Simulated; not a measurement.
TlNi2S2:

```
CELL_PARAMETERS angstrom
-1.89600 1.89600 6.38500
1.89600 -1.89600 6.38500
1.89600 1.89600 -6.38500
ATOMIC_POSITIONS crystal
Tl 0.00000 0.00000 0.00000
Ni 0.25000 0.75000 0.50000
Ni 0.75000 0.25000 0.50000
S 0.64000 0.64000 0.00000
S 0.36000 0.36000 0.00000
```

| Property | Result |
| --- | --- |
| Program | unnamed code |
| Task | single point |
| Functional | PBE |
| Potentials or basis | built-in PAW |
| Cutoff | 420 eV (not typed: the program's choice for these potentials) |
| k mesh | 10 × 10 × 10 |
| Occupations | fermi-dirac, width 0.05 eV |
| Spin | collinear spin, ferromagnetic start |
| Starting moments | [0.0, 1.0, 1.0, 0.0, 0.0] μB |

On this cell: pressure -3.7 GPa; largest force 1.534 eV/Å; net moment 1.67 μB per cell; site moments Tl +0.01; Ni +0.66; S +0.12 μB; band gap on the k mesh none (metal or under the smearing width).

The same run follows on a disturbed copy (atoms moved at random, drawn with an rms of 0.05 Å):

```xyz
5
Lattice="-1.8960 1.8960 6.3850 1.8960 -1.8960 6.3850 1.8960 1.8960 -6.3850" Properties=species:S:1:pos:R:3 pbc="T T T"
Tl    0.0006    0.0218   -0.0359
Ni    1.8701    0.0060    3.0877
Ni   -0.0333    1.8599    3.1796
S     0.0179    0.0085    8.1786
S    -0.0131   -0.0358    4.5596
```

Question: What does the disturbed cell give?

Answer: The energy (extrapolated to zero smearing) moves by -10.2 meV/atom; pressure -3.5 GPa; largest force 1.568 eV/Å; net moment 1.23 μB per cell; site moments Tl +0.01; Ni +0.48, +0.49; S +0.08, +0.09 μB; band gap on the k mesh none (metal or under the smearing width).

Forces on the atoms (eV/Å):
```
Tl   0.001 -0.038 -0.025
Ni   0.032 -0.067  0.171
Ni   0.130  0.076  0.109
S   -0.151 -0.046  1.310
S   -0.012  0.075 -1.566
```

Stress tensor (GPa, compression positive):
```
-3.50  0.00  0.22
 0.00 -3.65  0.13
 0.22  0.13 -3.39
```

Caveats: forces of over 1 eV/Å show positions far from the minimum, so gaps and moduli don't describe the material at rest (some runs).

Cost: of two timed runs behind this (PBE single point; inputs of 5 atoms), the shorter took 73 s of wall time and the longer 7.2 min, on 2 threads of Intel Xeon at 2.7 GHz. Launch command: `dft run input.yaml --threads 2 --pin off --max-ram 5120MiB --backend cpu --events-out ev --progress --plain --runs-dir out`. The hosts were shared with other jobs. The program was a development build.
